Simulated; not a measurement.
YC₂ (I4/mmm)

All numbers below come from an electronic-structure code, DFT r2SCAN, scalar-relativistic, plane waves, PAW.

Cutoff 500 eV; k points 16×16×16 on the computed 3-atom cell (Γ-centred); Gaussian smearing, width 0.10 eV; no spin polarisation.

The structure is relaxed at this level of theory with its symmetry kept. Whether it is the stable form of this composition wasn't checked.

```cif
data_structure
_symmetry_space_group_name_H-M 'I4/mmm'
_symmetry_Int_Tables_number 139
_cell_length_a 3.6751
_cell_length_b 3.6751
_cell_length_c 6.1864
_cell_angle_alpha 90.000
_cell_angle_beta 90.000
_cell_angle_gamma 90.000
_cell_volume 83.56
loop_
_atom_site_label
_atom_site_type_symbol
_atom_site_symmetry_multiplicity
_atom_site_Wyckoff_symbol
_atom_site_fract_x
_atom_site_fract_y
_atom_site_fract_z
_atom_site_occupancy
Y1 Y 2 a 0.00000 0.00000 0.00000 1
C1 C 4 e 0.00000 0.00000 0.39553 1
```

| Property | Result |
| --- | --- |
| Space group | I4/mmm (No. 139) |
| Volume per atom | 13.93 Å³ |
| Generalised Kohn–Sham band gap | none (metal) |
| Density of states at the Fermi level | 0.73 states/eV per cell |
| Löwdin character within 0.5 eV of the Fermi level | Y 4d 54 %, C 2p 41 % |
| Bulk modulus | 113 GPa |
| Its pressure derivative | 4.5 |

Wall-clock times with 3 atoms in the input, where recorded: r2SCAN single point, 81 s; r2SCAN fixed-volume relaxation (4 runs), 81 s to 1.8 min each; r2SCAN cell relaxation, 99 s. They ran on one thread of Arm Neoverse V2. Each time covers all that its run computed. The hosts were shared, and the program was a development build.
